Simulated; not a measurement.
All numbers below come from DFT PBE+D3(BJ), scalar-relativistic, plane waves, PAW. All cells share a 420 eV cutoff and Γ-centred k meshes spaced at most about 0.3 Å⁻¹ (2π included). No spin polarisation.

All energies are static (0 K, no zero-point motion).

Compare these two cells of Al2O3, each relaxed at this level.

A.

```xyz
10
Lattice="2.8709 0.0000 0.0000 -1.4355 2.4863 0.0000 0.0000 0.0000 14.4983" Properties=species:S:1:pos:R:3 pbc="T T T"
Al    1.4355    0.8288    1.3681
Al    0.0000    1.6575   13.1302
Al    0.0000    1.6575    8.6173
Al    1.4355    0.8288    5.8810
O     0.0000    0.0000    0.0000
O     0.0000    1.6575    2.0527
O     1.4355    0.8288   12.4456
O     0.0000    0.0000    7.2492
O     1.4355    0.8288    9.3018
O     0.0000    1.6575    5.1965
```

B.

```xyz
10
Lattice="5.9169 -1.4616 0.0000 5.9169 1.4616 0.0000 -1.3680 0.0000 5.4757" Properties=species:S:1:pos:R:3 pbc="T T T"
Al   -0.0155    0.0000    4.3594
Al   10.4812    0.0000    1.1163
Al    3.1115    0.0000    3.7406
Al    7.3542    0.0000    1.7350
O     1.7670    0.0000    0.5969
O     8.6987    0.0000    4.8788
O     5.5077    0.0000    1.4047
O     4.9580    0.0000    4.0710
O     9.1911    0.0000    2.3762
O     1.2746    0.0000    3.0995
```

Task: Which would you expect to be lower, and how large is the difference?

Result: B is lower, by 197 meV/atom. A has space group P6_3/mmc (No. 194), 10.3 Å³/atom and a gap of 4.77 eV on its mesh; B has space group C2/m (No. 12), 9.5 Å³/atom and a gap of 4.63 eV. Counting O atoms around Al (those within 1.25 times the shortest such distance or 1.15 times the sum of covalent radii; a plus sign parts nearer from farther groups; a slash parts the counts of unlike sites), A has Al 3+3 and B has Al 4/6. In A, around Al lie 3 O at 1.79 Å and 3 O at 2.15 Å; O on a site of symmetry -3m is surrounded by 6 Al at 2.15 Å; O on a site of symmetry 3m is surrounded by 3 Al at 1.79 Å. In B, Al on its first site has 4 O at 1.76–1.80 Å; Al on its second site has 6 O at 1.88–2.01 Å; O on its first site has 1 Al at 1.76 Å and 2 Al at 1.88 Å; 2 more sites not described. Origin: A, invented; B, reached from a cell as deposited in COD. The lowest form computed isn't among them: it has the corundum type, space group R-3c (No. 167), 8.6 Å³/atom, is reached from a Materials Project cell and lies 30 meV/atom below the best shown.

Kohn–Sham gaps at this level usually fall short of measured ones. Cells relaxed within their symmetry can be saddle points. Some structure types and database cells were kept out of the candidates from the start, so a known form may be missing.
